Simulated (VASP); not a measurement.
# Al (Im-3m) in VASP: further runs

Runs on Al. Level: PBE. Tasks: single point, relaxation of cell and atoms.

Program: VASP 6.6.1. These are calculated values, not measurements. Logs are shortened: lines on timing, memory, paths and dates and some standing lists are left out, and cuts for length are marked.

## 1. Starting point

It takes space group Im-3m (No. 229, cubic). Conventional cell: a = 3.235 Å, b = 3.235 Å, c = 3.235 Å, α = 90.00°, β = 90.00°, γ = 90.00°. Al (site symmetry m-3m) has 8 Al at 2.80 Å as nearest neighbours.

This isn't the form of Al at room conditions, which is fcc.

## 2. Single point, PBE (the relaxed cell repeated 2 times)

File INCAR:

```
PREC = Accurate
ENCUT = 520
EDIFF = 1E-7
ISMEAR = 0
SIGMA = 0.15
LREAL = F
LASPH = T
NELM = 100
ALGO = Fast
ISIF = 2
LWAVE = F
LCHARG = T
GGA = PE
LELF = T
LVHAR = T
NBANDS = 10
```

File KPOINTS:

```
Automatic mesh
0
Gamma
  20 20 12
```

File POSCAR:

```
Al
1.0
   -1.6175102401      1.6175102401      1.6175102401
    1.6175102401     -1.6175102401      1.6175102401
    3.2350204801      3.2350204801      0.0000000000
Al
2
Direct
    0.0000000000      0.0000000000      0.0000000000
    0.5000000000      0.5000000000      0.5000000000
```

Potentials or basis: VASP PAW PBE potentials, release 64 (Al).

Command:

```console
cat potpaw_PBE.64/Al/POTCAR > POTCAR
mpirun -np 1 vasp_std > vasp.out
```

OUTCAR:

```text
PREC = Accurate
   ENCUT = 520
   EDIFF = 1E-7
   ISMEAR = 0
   LREAL = F
   LASPH = T
   NELM = 100
   ISIF = 2
   GGA = PE

 ion  position               nearest neighbor table
   1  0.000  0.000  0.000-   2 2.80   2 2.80   2 2.80   2 2.80   2 3.24   2 3.24   2 3.24   2 3.24

   2  0.500  0.500  0.500-   1 2.80   1 2.80   1 2.80   1 2.80   1 3.24   1 3.24   1 3.24   1 3.24

  LATTYP: Found a base centered orthorhombic cell.
 ALAT       =     3.2350204802
 B/A-ratio  =     1.4142135624
 C/A-ratio  =     1.4142135623

  Lattice vectors:

 A1 = (  -1.6175102401,   1.6175102401,   1.6175102401)
 A2 = (   1.6175102401,  -1.6175102401,   1.6175102401)
 A3 = (   3.2350204801,   3.2350204801,   0.0000000000)

Analysis of symmetry for initial positions (statically):
=====================================================================
 Subroutine PRICEL returns following result:

  LATTYP: Found a body centered cubic cell.
 ALAT       =     3.2350204802

  Lattice vectors:

 A1 = (  -1.6175102401,   1.6175102401,  -1.6175102401)
 A2 = (  -1.6175102400,  -1.6175102400,   1.6175102401)
 A3 = (   1.6175102401,   1.6175102401,   1.6175102401)

   2 primitive cells build up your supercell.

 Routine SETGRP: Setting up the symmetry group for a
 base centered orthorhombic supercell.

 Subroutine GETGRP returns: Found  8 space group operations
 (whereof  8 operations were pure point group operations)
 out of a pool of  8 trial point group operations.

The static configuration has the point symmetry D_2h.

Analysis of symmetry for dynamics (positions and initial velocities):
=====================================================================
 Subroutine PRICEL returns following result:

  LATTYP: Found a body centered cubic cell.
 ALAT       =     3.2350204802

  Lattice vectors:

 A1 = (  -1.6175102401,   1.6175102401,  -1.6175102401)
 A2 = (  -1.6175102400,  -1.6175102400,   1.6175102401)
 A3 = (   1.6175102401,   1.6175102401,   1.6175102401)

   2 primitive cells build up your supercell.

 Routine SETGRP: Setting up the symmetry group for a
 base centered orthorhombic supercell.

 Subroutine GETGRP returns: Found  8 space group operations
 (whereof  8 operations were pure point group operations)
 out of a pool of  8 trial point group operations.

The dynamic configuration has the point symmetry D_2h.

 Subroutine INISYM returns: Found  8 space group operations
 (whereof  8 operations are pure point group operations),
 and found     2 'primitive' translations

----------------------------------------------------------------------------------------

                                     Primitive cell

  volume of cell :      16.9278

  direct lattice vectors                    reciprocal lattice vectors
    -1.617510240  1.617510240 -1.617510240    -0.309117054  0.309117054  0.000000000
    -1.617510240 -1.617510240  1.617510240    -0.309117054 -0.000000000  0.309117054
     1.617510240  1.617510240  1.617510240     0.000000000  0.309117054  0.309117054

  length of vectors
     2.801609918  2.801609918  2.801609918     0.437157530  0.437157530  0.437157530

  position of ions in fractional coordinates (direct lattice)
     0.000000000  0.000000000  0.000000000

  ion indices of the primitive-cell ions
   primitive index   ion index
                 1           1

----------------------------------------------------------------------------------------

 KPOINTS: Automatic mesh

Automatic generation of k-mesh.
 Grid dimensions read from file:
 generate k-points for:   20   20   12

 Generating k-lattice:

  Cartesian coordinates                     Fractional coordinates (reciprocal lattice)
    -0.007727926  0.007727926  0.015455853     0.050000000  0.000000000  0.000000000
     0.007727926 -0.007727926  0.015455853     0.000000000  0.050000000  0.000000000
     0.012879877  0.012879877  0.000000000     0.000000000  0.000000000  0.083333333

  Length of vectors
     0.018929476  0.018929476  0.018214897

  Shift w.r.t. Gamma in fractional coordinates (k-lattice)
     0.000000000  0.000000000  0.000000000

 Subroutine IBZKPT returns following result:
 ===========================================

 Found    777 irreducible k-points:

 Following reciprocal coordinates:
            Coordinates               Weight
  0.000000  0.000000  0.000000      1.000000
  0.050000  0.000000  0.000000      4.000000
  0.100000  0.000000  0.000000      4.000000
  0.150000  0.000000  0.000000      4.000000
  0.200000  0.000000  0.000000      4.000000
  0.250000  0.000000  0.000000      4.000000
[... 16 lines left out ...]
 -0.400000  0.050000  0.000000      4.000000
 -0.350000  0.050000  0.000000      4.000000
 [... further k-points ...]
   k-points           NKPTS =    777   k-points in BZ     NKDIM =    777   number of bands    NBANDS=     10
   number of dos      NEDOS =    301   number of ions     NIONS =      2
   total plane-waves  NPLWV =  20736
   dimension x,y,z NGX =    24 NGY =   24 NGZ =   36
   dimension x,y,z NGXF=    48 NGYF=   48 NGZF=   72
   ions per type =               2
   NGX,Y,Z   is equivalent  to a cutoff of  14.24, 14.24, 13.08 a.u.
   NGXF,Y,Z  is equivalent  to a cutoff of  28.48, 28.48, 26.16 a.u.
 SYSTEM =  unknown system
   PREC   = accura    normal or accurate (medium, high low for compatibility)
   ISTART =      0    job   : 0-new  1-cont  2-samecut
   ICHARG =      2    charge: 1-file 2-atom 10-const
   ISPIN  =      1    spin polarized calculation?
   LNONCOLLINEAR =      F non collinear calculations
   LSORBIT =      F    spin-orbit coupling
   LASPH  =      T    aspherical Exc in radial PAW
   ENCUT  =  520.0 eV  38.22 Ry    6.18 a.u.   5.21  5.21  8.51*2*pi/ulx,y,z
   NELM   =    100;   NELMIN=  2; NELMDL= -5     # of ELM steps
   EDIFF  = 0.1E-06   stopping-criterion for ELM
   LREAL  =      F    real-space projection
   EDIFFG = 0.1E-05   stopping-criterion for IOM
   NSW    =      0    number of steps for IOM
   IBRION =     -1    ionic relax: 0-MD 1-quasi-New 2-CG
   NFREE  =      0    steps in history (QN), initial steepest desc. (CG)
   ISIF   =      2    stress and relaxation
   ISYM   =      2    0-nonsym 1-usesym 2-fastsym
   POTIM  = 0.5000    time-step for ionic-motion
   TEBEG  =    0.0;   TEEND  =   0.0 temperature during run
   PSTRESS=    0.0 pullay stress
   NELECT =       6.0000    total number of electrons
   NUPDOWN=      -1.0000    fix difference up-down
   EMIN   =  10.00;   EMAX   =-10.00  energy-range for DOS
   EFERMI =   0.00;   METHOD = LEGACY
   ISMEAR =     0;   SIGMA  =   0.15  broadening in eV -4-tet -1-fermi 0-gaus
   EFERMI_NEDOS =   21; number of points for ismear=-14 and -15
   IALGO  =     68    algorithm
   IMIX   =      4    mixing-type and parameters
     AMIX     =   0.40;   BMIX     =  1.00
     AMIX_MAG =   1.60;   BMIX_MAG =  1.00
  volume/ion in A,a.u.               =      16.93       114.23
  Fermi-wavevector in a.u.,A,eV,Ry     =   0.919563  1.737722 11.505037  0.845596
  Thomas-Fermi vector in A             =   2.044771
   LORBIT       =      0    0 simple, 1 ext, 2 COOP (PROOUT), +10 PAW based schemes
   GGA     = PE    functional components
   LHFCALC =     F    Hartree Fock is set to
   AEXX    =    0.0000 exact exchange contribution
   IVDW    =     0    specifies the selected vdW correction
   LEPSILON=     F    determine dielectric tensor
   LRPA    =     F    only Hartree local field effects (RPA)
 non-spin polarized calculation
 RMM-DIIS sequential band-by-band and
 Gauss-broadening in eV      SIGMA  =   0.15
  energy-cutoff  :      520.00
  volume of cell :       33.86
 maximum number of plane-waves:       928
 NGX is ok and might be reduce to    24
   NGX = 11   NGY = 11   NGZ = 17

 number of electron       6.0000000 magnetization

 Free energy of the ion-electron system (eV)
  ---------------------------------------------------
  ext. energy  EPLUGINS =         0.00000000
  ---------------------------------------------------
  free energy    TOTEN  =        -7.30506501 eV

  energy without entropy =       -7.29558848  energy(sigma->0) =       -7.30032674

 E-fermi :   7.7254     XC(G=0): -10.1087

 val. band max:        7.7196062200   @ k =   0.3500   0.2500   0.0833
 cond. band min:       7.7258717235   @ k =  -0.3000   0.1500   0.1667
 fundamental gap:      0.0062655035
 Fermi energy:         7.7253753796

 k-point     1 :       0.0000    0.0000    0.0000
  band No.  band energies     occupation
      1      -3.2182      2.00000
      2       3.5136      2.00000
      3       3.9045      2.00000
      4      15.7064      0.00000
      5      15.9482      0.00000
      6      17.5362      0.00000
      7      18.9452      0.00000
      8      20.8507      0.00000
      9      20.8508      0.00000
     10      20.8508      0.00000

 k-point     2 :       0.0500    0.0000    0.0000
  band No.  band energies     occupation
      1      -3.1651      2.00000
      2       3.5628      2.00000
      3       3.9565      2.00000
      4      14.6640      0.00000
      5      15.9075      0.00000
      6      18.0520      0.00000
      7      19.6570      0.00000
      8      20.1369      0.00000
      9      20.2235      0.00000
     10      20.6143      0.00000

 k-point     3 :       0.1000    0.0000    0.0000
  band No.  band energies     occupation
      1      -3.0060      2.00000
      2       3.7108      2.00000
      3       4.1124      2.00000
      4      13.0727      0.00000
      5      15.6165      0.00000
      6      18.7805      0.00000
      7      18.9278      0.00000
      8      18.9709      0.00000
      9      19.9923      0.00000
     10      21.2214      0.00000
[... 248 lines left out ...]
 k-point    23 :      -0.4000    0.0500    0.0000
  band No.  band energies     occupation
      1      -0.0844      2.00000
      2       4.6609      2.00000
      3       6.4574      2.00000
      4       7.0482      2.00000
      5      11.0623      0.00000
      6      11.5711      0.00000
      7      14.5776      0.00000
      8      16.4505      0.00000
      9      21.0619      0.00000
     10      21.5090      0.00000

 k-point    24 :      -0.3500    0.0500    0.0000
  band No.  band energies     occupation
      1      -0.8311      2.00000
      2       5.7500      2.00000
      3       5.7500      2.00000
      4       6.5255      2.00000
      5      12.3210      0.00000
      6      12.7741      0.00000
      7      15.1372      0.00000
      8      16.4089      0.00000
      9      21.6573      0.00000
     10      21.6578      0.00000

 [... further k-points ...]

------------------------ aborting loop because EDIFF is reached ----------------------------------------

  FORCE on cell =-STRESS in cart. coord.  units (eV):
  Direction    XX          YY          ZZ          XY          YZ          ZX
  --------------------------------------------------------------------------------------
  -------------------------------------------------------------------------------------
  Total       -0.0104973     -0.0104973     -0.0039175     -0.0284133      0.0000000      0.0000000
  in kB       -0.4967739     -0.4967739     -0.1853912     -1.3446258      0.0000000      0.0000000
  external PRESSURE =      -0.3929797 kB  Pullay stress =       0.0000000 kB

 VOLUME and BASIS-vectors are now :
 -----------------------------------------------------------------------------
  energy-cutoff  :      520.00
  volume of cell :       33.86
      direct lattice vectors                 reciprocal lattice vectors
    -1.617510240  1.617510240  1.617510240    -0.154558527  0.154558527  0.309117054
     1.617510240 -1.617510240  1.617510240     0.154558527 -0.154558527  0.309117054
     3.235020480  3.235020480  0.000000000     0.154558527  0.154558527  0.000000000

 POSITION                                       TOTAL-FORCE (eV/Angst)
 -----------------------------------------------------------------------------------
      0.00000      0.00000      0.00000        -0.000000      0.000000     -0.000000
      1.61751      1.61751      1.61751         0.000000     -0.000000      0.000000
 -----------------------------------------------------------------------------------
    total drift:                               -0.000000      0.000000      0.000000

  FREE ENERGIE OF THE ION-ELECTRON SYSTEM (eV)
  ---------------------------------------------------
  free  energy   TOTEN  =        -7.3050650064 eV

  energy  without entropy=       -7.2955884800  energy(sigma->0) =       -7.30032674
```

Run time: 2.2 min. Hardware: 1 thread of Intel Xeon Platinum 8488C (Sapphire Rapids), shared host; peak memory 0.31 GiB.

Results:

```
Free energy            : -7.3051 eV
Pressure               : 0.0 GPa
Band gap on the k mesh : none (metal or under the smearing width)
```

Levels at points of the mesh, in eV from the Fermi level:
```tsv
k point	band 1	band 2	band 3	band 4	band 5	band 6	band 7	band 8
(0.00, 0.00, 0.00)	-10.94	-4.21	-3.82	7.98	8.22	9.81	11.22	13.13
(0.50, 0.00, 0.00)	-5.73	-5.73	0.72	0.72	1.30	1.30	7.50	7.50
(0.50, 0.50, 0.00)	-4.21	-3.82	1.84	1.84	1.84	3.04	3.04	5.30
(0.00, 0.00, 0.50)	-9.18	-9.18	4.24	4.24	9.39	9.39	9.86	9.86
(0.50, 0.00, 0.50)	-4.21	-4.21	-3.82	-3.82	7.98	7.98	8.22	8.22
(0.50, 0.50, 0.50)	-2.57	-2.57	-2.12	-2.12	3.39	3.39	5.49	5.49
```

Caveat: the run breaks the cell's symmetry a little.

(Part 1 of 2 ends here.)
